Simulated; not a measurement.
HfS: how the axes shrink under pressure

HfS, P-6m2, a = 3.398 Å, c = 3.452 Å. The structure is a Materials Project entry; whether it is the stable form wasn't checked. The program: PBE, PAW, 420 eV, Γ-centred 15×15×12 mesh on 2 atoms, Gaussian smearing 0.10 eV; no spin polarisation. Cell and atoms are relaxed at each pressure, and no other structure is tried, so the rows at high pressure may lie past a change of phase. y = 100 ln(c/c0) with c0 = 3.4519 Å, so nearly a change in per cent. The pressures are the targets, met within 0.05 GPa.

| P (GPa) | y | 100 ln(a/a0) |
| --- | --- | --- |
| -3.0 | 0.55 | 0.78 |
| 0.0 | 0.00 | 0.00 |
| 3.0 | ? | ? |
| 8.0 | -1.17 | -1.85 |
| 15.0 | -1.97 | -3.23 |
| 30.0 | -3.38 | -5.70 |
| 60.0 | -5.27 | -9.53 |

Task: Fit y = c1 P + c2 P² to the other rows, give the linear compressibility along c, and predict the missing y.

Result: Least squares on the rows shown. y = −0.1434 P + 0.0009303 P². The linear compressibility along c is −c1/100 = 1.43 per TPa, against 2.29 along a from the same fit to the last column (its missing entry is -0.73): the crystal is softer along a at low pressure. The runs next to zero pressure give 1.70 and 2.51, so a parabola over the whole range misstates the start. With a term in P³ added, the coefficient of P becomes -0.1611, 12 % more, which shows how far this figure hangs on the form. At P = 3.0 the fit asked for gives -0.42. The run gave -0.47, so the fit is 0.05 too high, within the rms miss on the fitted rows (0.07).

The mesh isn't the same in all rows (15×15×12, 15×15×14). Spin–orbit coupling is left out, which can shift energies with elements as heavy as these.

Timing: 7 of the runs behind this (inputs of 2 atoms) took 55 to 92 s of wall time each (median 62 s), on one thread of AMD EPYC 7571 (where recorded). Among them: PBE cell relaxation, 92 s. Launch command of the longest: `dft run input.yaml --threads 1 --pin off --max-ram 2560MiB --backend cpu --events-out ev --progress --plain --runs-dir out`. Some hosts were shared, and the program was a development build.
